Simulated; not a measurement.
**In₂Si₂O₇ — In-115 NMR of the central transition**

Cell: an entry of the Crystallography Open Database (COD), its atoms then relaxed with PBE in this cell.

Space group C2/m (No. 12); a = 6.6260, b = 8.6040, c = 4.7070 Å, β = 102.94°.

```csv
site,Wyckoff,site symmetry,x,y,z
In,4g,2,0.5000,0.8063,0.0000
Si,4i,m,0.2218,0.0000,0.4110
O5,2c,2/m,0.0000,0.0000,0.5000
O6,4i,m,0.3921,0.0000,0.7190
O8,8j,1,0.2370,0.1575,0.2214
```

One atom of each set is listed; the run and its k-mesh use a cell of 11 atoms with edges of 5.43, 5.43, 4.71 Å.

The numbers come from a DFT calculation (PBE, plane waves and PAW, scalar-relativistic, 420 eV cutoff, Γ-centred 5×5×5 k-points, Fermi–Dirac smearing 0.02 eV).

In-115 has I = 9/2 and Q = 772.0 mb (Pyykkö 2018); at 16.4 T its Larmor frequency is ν₀ = 153.9 MHz (from the bare nuclear moment; shielding lowers the observed one by a per cent or two). Only the quadrupole interaction is simulated: positions count from each site's isotropic chemical shift, and shift anisotropy, dipolar and J coupling are left out.

Question: Simulate the second-order pattern (static powder, Gaussian broadening 40 kHz) of site In (6 O at 2.11–2.24 Å).

Answer: The calculation gives C_Q = 166 MHz and η = 0.31, so ν_Q = 6.93 MHz and the centre of gravity lies at -1674 ppm (-258 kHz).

(offset (kHz), height): (-1191.3, 0), (-1131.2, 2), (-1071.1, 33), (-1011.0, 45), (-950.9, 47), (-890.8, 50), (-830.7, 53), (-770.6, 58), (-710.5, 63), (-650.4, 73), (-590.3, 96), (-530.2, 83), (-470.1, 68), (-410.0, 62), (-349.9, 58), (-289.8, 56), (-229.7, 54), (-169.6, 53), (-109.5, 53), (-49.4, 53), (10.8, 49), (70.9, 43), (131.0, 45), (191.1, 50), (251.2, 56), (311.3, 71), (371.4, 100), (431.5, 62), (491.6, 47), (551.7, 32), (611.8, 2), (671.9, 0)

At this cell the PBE pressure is 7 GPa, so with PBE the cell would grow if it were relaxed. Without spin–orbit coupling (the program notes it for In) the gradients can shift by some per cent, and by up to a factor of two, as the program warns.

The run behind this (11 atoms in its input) needed 55 s of wall time on one thread of Arm Neoverse V1. Command: `dft run input.yaml --threads 1 --pin off --max-ram 2560MiB --backend cpu --events-out ev --progress --plain --runs-dir out`. The host was shared with other jobs. The program was a development build.
